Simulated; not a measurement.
**ThN: what the functional changes**

Aim: hold the geometry of ThN and change the functional (LDA, PBEsol, r²SCAN), with LAPW and PAW, to see how pressure and electronic structure move. Some runs scale the volume too.

Program: an electronic-structure code. Level of theory: DFT, scalar-relativistic, functionals as named in each step. These are calculated values, not measurements.

### 1 The structure to begin with

It takes space group Fm-3m (No. 225, cubic). Conventional cell: a = 5.150 Å, b = 5.150 Å, c = 5.150 Å, α = 90.00°, β = 90.00°, γ = 90.00°. Th (site symmetry m-3m) has 6 N at 2.58 Å as nearest neighbours. N (site symmetry m-3m) has 6 Th at 2.58 Å as nearest neighbours.

Structure file:

```cif
data_structure
_symmetry_space_group_name_H-M 'Fm-3m'
_symmetry_Int_Tables_number 225
_cell_length_a 5.1500
_cell_length_b 5.1500
_cell_length_c 5.1500
_cell_angle_alpha 90.000
_cell_angle_beta 90.000
_cell_angle_gamma 90.000
_cell_volume 136.59
loop_
_atom_site_label
_atom_site_type_symbol
_atom_site_symmetry_multiplicity
_atom_site_Wyckoff_symbol
_atom_site_fract_x
_atom_site_fract_y
_atom_site_fract_z
_atom_site_occupancy
Th1 Th 4 b 0.50000 0.00000 0.00000 1
N1 N 4 a 0.00000 0.00000 0.00000 1
```

The file gives the conventional cell by its symmetry; the runs use the cell typed in the input.

Atoms are numbered in the order of the input: Th1, N2.

### 2 LDA, LAPW

Input file input.yaml:

```yaml
crystal:
  lattice:
    - [0.0, 2.575, 2.575]
    - [2.575, 0.0, 2.575]
    - [2.575, 2.575, 0.0]
  atoms:
    - { symbol: Th, position: [0.5, 0.5, 0.5] }
    - { symbol: "N", position: [0.0, 0.0, 0.0] }
kpoints:
  mp_grid: { grid: [10, 10, 10] }
  band_path:
    path:
      - [0.0, 0.0, 0.0]
      - [0.5, 0.0, 0.5]
      - [0.625, 0.25, 0.625]
      - [0.375, 0.375, 0.75]
      - [0.0, 0.0, 0.0]
      - [0.5, 0.5, 0.5]
      - [0.5, 0.25, 0.75]
      - [0.5, 0.0, 0.5]
    npoints: 5
scf:
  occupations: { method: fermi_dirac, width: 0.03 }
hamiltonian:
  xc: lda
  pseudopotentials: { kind: all_electron, lapw: { basis_error: 0.0005 } }
output:
  forces: true
  stress: true
  eigenvalues: true
```

Standard output, cut to the lines that bear on the results:

```text
LAPW: plane waves up to 8.146 Å⁻¹, error target 5.0e-4 eV per atom; small_component_spin mean_spin; N in spheres of 1.158 Å, 7 of its electrons in bands, Dirac shells []; Th in spheres of 1.417 Å, 44 of its electrons in bands, Dirac shells []
[...]
Pseudopotentials: kind: all_electron
Pseudopotential: Th, LAPW, valence charge 44, Koelling and Harmon's equation, gaussian nucleus
Pseudopotential: N, LAPW, valence charge 7, Koelling and Harmon's equation, gaussian nucleus
Functional definition: SPW92
[...]
Crystal: 2 atoms, lattice volume = 34.148 Å³
Basis set: ecut = 252.83552027891128 eV, 331 PW (Γ), exchange–correlation at level 2
Bands: 31, of which v1, the nominal top of the filled ones, is band 26 counted from 1 (25 counted from 0)
Symmetry: 48 space group operations
Space group: Fm-3m (ITA 225), of the structure as read, at distance tolerance 3.2e-5 Å
k-points: 47 of 1000
[...]
SCF iter   1: F=—  HF=-720427.002171 eV  |F-HF|=—  |Δ(HF+E_count)|=         —  Δρ=8.41e-2  dr2=3.78e0  ethr=7.42e-3  ⟨swp⟩=2.0  Hψ=8825  notcnv=0
[...]
the basis was enlarged: its passes take 282.0 KiB over the memory plan, 1 of 1 planned eigensolver slots
[...]
SCF iter   9: F=-720425.198846 eV  HF=-720425.198846 eV  |F-HF|=3.41e-8  |Δ(HF+E_count)|=   2.78e-7  Δρ=7.15e-6  dr2=3.01e-8  ethr=1.49e-9  ⟨swp⟩=2.0  Hψ=4497  notcnv=0
[...]
NSCF: frozen V_eff on 36 k-points
SCF converged after 9 iterations
Free energy (F): -720425.198846 eV
[...]
E sigma→0 (E₀):  -720425.197319 eV
Entropy (-TS):   -0.003055 eV (-1.528 meV/atom)
Fermi energy:    21.709584 eV
[...]
--- Forces (eV/Å), atoms counted from 1 ---
  atom   1  Th     0.00000000    -0.00000000    -0.00000000
  atom   2  N     -0.00000000     0.00000000     0.00000000
[...]
--- Stress (GPa, compression-positive) ---
       -5.640050       0.000000       0.000000
        0.000000      -5.640050      -0.000000
        0.000000      -0.000000      -5.640050
  P = ⅓ Tr σ = -5.6401 GPa (-56.401 kbar)
--- Band table (eV; the first three rows and the last of 47) ---
[...]
```

Wall time 6.8 s (1 thread, shared host).

Result: pressure -5.64 GPa; no gap.

### 3 LDA, PAW

input.yaml, as its differences from that of step 2:

```diff
@@ -25,3 +25,3 @@
   xc: lda
-  pseudopotentials: { kind: all_electron, lapw: { basis_error: 0.0005 } }
+  pseudopotentials: { kind: paw }
 output:
@@ -30 +30,2 @@
   eigenvalues: true
+  efg: { contact_densities: true }
```

Standard output, cut to the lines that bear on the results:

```text
Th: output.efg is read without spin–orbit coupling, which moves field gradients at and beside such atoms by some per cent and up to a factor of two; PAW files take it under magnetization.noncollinear and magnetization.spin_orbit
[...]
Pseudopotentials: kind: paw
Pseudopotential: Th, paw, valence charge 12, recommended cutoff 420 eV (normal)
Pseudopotential: N, paw, valence charge 5, recommended cutoff 420 eV (normal)
[... 1 set-up line as earlier in the session ...]
[...]
Crystal: 2 atoms, lattice volume = 34.148 Å³
Basis set: ecut = 420 eV, 645 PW (Γ)
Bands: 13, of which v1, the nominal top of the filled ones, is band 9 counted from 1 (8 counted from 0)
[... 2 set-up lines as earlier in the session ...]
k-points: 47 of 1000
[...]
--- Forces (eV/Å), atoms counted from 1 ---
  atom   1  Th     0.00000000    -0.00000000     0.00000000
  atom   2  N     -0.00000000     0.00000000    -0.00000000
[...]
--- Stress (GPa, compression-positive) ---
       -5.748090      -0.000000      -0.000000
       -0.000000      -5.748090      -0.000000
       -0.000000       0.000000      -5.748090
  P = ⅓ Tr σ = -5.7481 GPa (-57.481 kbar)
--- PAW observables at the nuclei: V_zz in 10²¹ V/m², potentials from the cell's mean, atoms counted from 1 ---
  atom   1  Th V_zz =    +0.000000   η = 0.0000   by run symmetry: forbidden
            electrostatic potential = -20424.478687 V   contact ρ = 30952376.317943 e/Å³
  atom   2  N  V_zz =    -0.000000   η = 0.0000   by run symmetry: forbidden
            electrostatic potential = -527.328445 V   contact ρ = 1392.669768 e/Å³
--- Band table (eV; the first three rows and the last of 47) ---
  k-point 0: bands = ["-22.5763", "0.4050", "0.4050", "0.4050", "2.6173", "13.8674", "13.8674", "13.8674", "17.5531", "17.6585", "17.6585", "17.6585", "18.0815"]
[...]
```

It took 2.6 s on 1 thread, shared host.

Result: pressure -5.75 GPa; no gap.

### 4 LDA, LAPW, volume × 0.96

Input file input.yaml:

```yaml
crystal:
  lattice:
    - [0.0, 2.5401984366, 2.5401984366]
    - [2.5401984366, 0.0, 2.5401984366]
    - [2.5401984366, 2.5401984366, 0.0]
  atoms:
    - { symbol: Th, position: [0.5, 0.5, 0.5] }
    - { symbol: "N", position: [0.0, 0.0, 0.0] }
kpoints:
  mp_grid: { grid: [10, 10, 10] }
scf:
  occupations: { method: fermi_dirac, width: 0.03 }
hamiltonian:
  xc: lda
  pseudopotentials: { kind: all_electron, lapw: { basis_error: 0.0005 } }
output:
  forces: true
  stress: true
  eigenvalues: true
```

Standard output, cut to the lines that bear on the results:

```text
LAPW: plane waves up to 8.283 Å⁻¹, error target 5.0e-4 eV per atom; small_component_spin mean_spin; N in spheres of 1.140 Å, 7 of its electrons in bands, Dirac shells []; Th in spheres of 1.401 Å, 44 of its electrons in bands, Dirac shells []
[...]
[... 4 set-up lines as earlier in the session ...]
[...]
Crystal: 2 atoms, lattice volume = 32.782 Å³
Basis set: ecut = 261.3769973016988 eV, 331 PW (Γ), exchange–correlation at level 2
Bands: 31, of which v1, the nominal top of the filled ones, is band 26 counted from 1 (25 counted from 0)
[... 2 set-up lines as earlier in the session ...]
k-points: 47 of 1000
[...]
SCF iter   1: F=—  HF=-720427.057829 eV  |F-HF|=—  |Δ(HF+E_count)|=         —  Δρ=8.75e-2  dr2=3.81e0  ethr=7.47e-3  ⟨swp⟩=2.0  Hψ=8882  notcnv=0
[...]
the basis was enlarged: its passes take 282.0 KiB over the memory plan, 1 of 1 planned eigensolver slots
[...]
SCF iter  10: F=-720425.214688 eV  HF=-720425.214688 eV  |F-HF|=1.83e-8  |Δ(HF+E_count)|=   3.95e-8  Δρ=1.10e-5  dr2=5.34e-8  ethr=7.39e-10  ⟨swp⟩=2.0  Hψ=4497  notcnv=0
[...]
SCF converged after 10 iterations
Free energy (F): -720425.214688 eV
[...]
E sigma→0 (E₀):  -720425.213298 eV
Entropy (-TS):   -0.002781 eV (-1.390 meV/atom)
Fermi energy:    22.625062 eV
[...]
--- Forces (eV/Å), atoms counted from 1 ---
  atom   1  Th     0.00000000    -0.00000000    -0.00000000
  atom   2  N     -0.00000000     0.00000000     0.00000000
[...]
--- Stress (GPa, compression-positive) ---
        2.204520       0.000000       0.000000
        0.000000       2.204520       0.000000
        0.000000       0.000000       2.204520
  P = ⅓ Tr σ = 2.2045 GPa (22.045 kbar)
--- Band table (eV; the first three rows and the last of 47) ---
[...]
```

Run time: 5.6 s. Hardware: 1 thread, shared host.

Read from it: pressure 2.20 GPa; no gap.

### 5 LDA, PAW, volume × 0.96

input.yaml, as its differences from that of step 4:

```diff
@@ -14,3 +14,3 @@
   xc: lda
-  pseudopotentials: { kind: all_electron, lapw: { basis_error: 0.0005 } }
+  pseudopotentials: { kind: paw }
 output:
@@ -19 +19,2 @@
   eigenvalues: true
+  efg: { contact_densities: true }
```

Standard output, cut to the lines that bear on the results:

```text
Th: output.efg is read without spin–orbit coupling, which moves field gradients at and beside such atoms by some per cent and up to a factor of two; PAW files take it under magnetization.noncollinear and magnetization.spin_orbit
[...]
[... 4 set-up lines as earlier in the session ...]
[...]
Crystal: 2 atoms, lattice volume = 32.782 Å³
Basis set: ecut = 420 eV, 645 PW (Γ)
Bands: 13, of which v1, the nominal top of the filled ones, is band 9 counted from 1 (8 counted from 0)
[... 2 set-up lines as earlier in the session ...]
k-points: 47 of 1000
[...]
--- Forces (eV/Å), atoms counted from 1 ---
  atom   1  Th     0.00000000     0.00000000     0.00000000
  atom   2  N     -0.00000000     0.00000000    -0.00000000
[...]
--- Stress (GPa, compression-positive) ---
        2.099226       0.000000       0.000000
        0.000000       2.099226       0.000000
        0.000000       0.000000       2.099226
  P = ⅓ Tr σ = 2.0992 GPa (20.992 kbar)
--- PAW observables at the nuclei: V_zz in 10²¹ V/m², potentials from the cell's mean, atoms counted from 1 ---
  atom   1  Th V_zz =    +0.000000   η = 0.0000   by run symmetry: forbidden
            electrostatic potential = -20425.724249 V   contact ρ = 30952387.734529 e/Å³
  atom   2  N  V_zz =    +0.000000   η = 0.0000   by run symmetry: forbidden
            electrostatic potential = -528.432661 V   contact ρ = 1392.583058 e/Å³
--- Band table (eV; the first three rows and the last of 47) ---
  k-point 0: bands = ["-21.7185", "1.3379", "1.3379", "1.3379", "3.2667", "14.5272", "14.5272", "14.5272", "18.2829", "18.4204", "18.4204", "18.4204", "19.1290"]
[...]
```

It took 2.2 s on 1 thread, shared host.

In short: pressure 2.10 GPa; no gap.

### 6 PBEsol, LAPW

Input file input.yaml:

```yaml
crystal:
  lattice:
    - [0.0, 2.575, 2.575]
    - [2.575, 0.0, 2.575]
    - [2.575, 2.575, 0.0]
  atoms:
    - { symbol: Th, position: [0.5, 0.5, 0.5] }
    - { symbol: "N", position: [0.0, 0.0, 0.0] }
kpoints:
  mp_grid: { grid: [10, 10, 10] }
  band_path:
    path:
      - [0.0, 0.0, 0.0]
      - [0.5, 0.0, 0.5]
      - [0.625, 0.25, 0.625]
      - [0.375, 0.375, 0.75]
      - [0.0, 0.0, 0.0]
      - [0.5, 0.5, 0.5]
      - [0.5, 0.25, 0.75]
      - [0.5, 0.0, 0.5]
    npoints: 5
scf:
  occupations: { method: fermi_dirac, width: 0.03 }
hamiltonian:
  xc: pbesol
  pseudopotentials: { kind: all_electron, lapw: { basis_error: 0.0005 } }
output:
  forces: true
  stress: true
  eigenvalues: true
```

Standard output, cut to the lines that bear on the results:

```text
LAPW: plane waves up to 8.146 Å⁻¹, error target 5.0e-4 eV per atom; small_component_spin mean_spin; N in spheres of 1.158 Å, 7 of its electrons in bands, Dirac shells []; Th in spheres of 1.417 Å, 44 of its electrons in bands, Dirac shells []
[...]
[... 3 set-up lines as earlier in the session ...]
Functional definition: PBEsol
[...]
Crystal: 2 atoms, lattice volume = 34.148 Å³
Basis set: ecut = 252.84706219871657 eV, 331 PW (Γ), exchange–correlation at level 2
Bands: 31, of which v1, the nominal top of the filled ones, is band 26 counted from 1 (25 counted from 0)
[... 2 set-up lines as earlier in the session ...]
k-points: 47 of 1000
[...]
the basis was enlarged: its passes take 349.4 KiB over the memory plan, 1 of 1 planned eigensolver slots
[...]
SCF iter  10: F=-720613.252443 eV  HF=-720613.252443 eV  |F-HF|=2.24e-8  |Δ(HF+E_count)|=   4.99e-8  Δρ=1.15e-5  dr2=6.25e-8  ethr=9.28e-10  ⟨swp⟩=2.0  Hψ=4497  notcnv=0
[...]
NSCF: frozen V_eff on 36 k-points
SCF converged after 10 iterations
Free energy (F): -720613.252443 eV
[...]
E sigma→0 (E₀):  -720613.250942 eV
Entropy (-TS):   -0.003002 eV (-1.501 meV/atom)
Fermi energy:    21.843267 eV
[...]
--- Forces (eV/Å), atoms counted from 1 ---
  atom   1  Th     0.00000000     0.00000000     0.00000000
  atom   2  N     -0.00000000     0.00000000    -0.00000000
[...]
--- Stress (GPa, compression-positive) ---
       -2.762801       0.000000      -0.000000
        0.000000      -2.762801      -0.000000
       -0.000000      -0.000000      -2.762801
  P = ⅓ Tr σ = -2.7628 GPa (-27.628 kbar)
--- Band table (eV; the first three rows and the last of 47) ---
[...]
```

Run time: 7.1 s. Hardware: 1 thread, shared host.

Read from it: pressure -2.76 GPa; no gap.

(Continued in part 2 of 2.)
